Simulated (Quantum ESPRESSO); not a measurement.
## BaO2 in Quantum ESPRESSO: the effect of functional

Crystal: BaO2.

```
Ba O
1.0
    -1.90080    1.90080    3.38930
     1.90080   -1.90080    3.38930
     1.90080    1.90080   -3.38930
Ba O
1 2
Direct
  0.00000 0.00000 0.00000
  0.60930 0.60930 0.00000
  0.39070 0.39070 0.00000
```

Alike in all runs:

```yaml
Program: Quantum ESPRESSO 7.5
Task: dielectric tensor
Cutoff: 612 eV
Density_cutoff: 4898 eV
k_mesh: 8 × 8 × 8, shifted
Occupations: fermi-dirac, width 0.05 eV
Spin: no spin polarisation
```

| functional | potentials or basis | pressure (GPa) | largest force (eV/Å) | dielectric constant (mean) |
| --- | --- | --- | --- | --- |
| LDA | GBRV 1.5 LDA | -3.6 | 0.32 | 3.66 |
| PBEsol | GBRV 1.5 PBEsol | -0.3 | 0.09 | 3.67 |
| WC | GBRV 1.5 PBE | 0.1 | 0.10 | 3.68 |
| BLYP | GBRV 1.5 PBE | 8.8 | 0.82 | 3.52 |
| AM05 | GBRV 1.5 PBE | ? | ? | ? |

Task: What does the run with functional AM05 give?

Result: Pressure 1.0 GPa; largest force 0.12 eV/Å; dielectric constant 3.65 mean.

Caveats: the potentials were made for another functional, which shifts forces and pressure (some runs); the cell is more than 3 GPa from zero pressure, which shifts response properties (some runs).

Timing: 5 timed runs behind this (inputs of 3 atoms) took 12 to 14 min of wall time each (median 13 min), on one thread of Intel Xeon at 2.5 GHz (Skylake/Cascade Lake). The hosts were shared with other jobs.
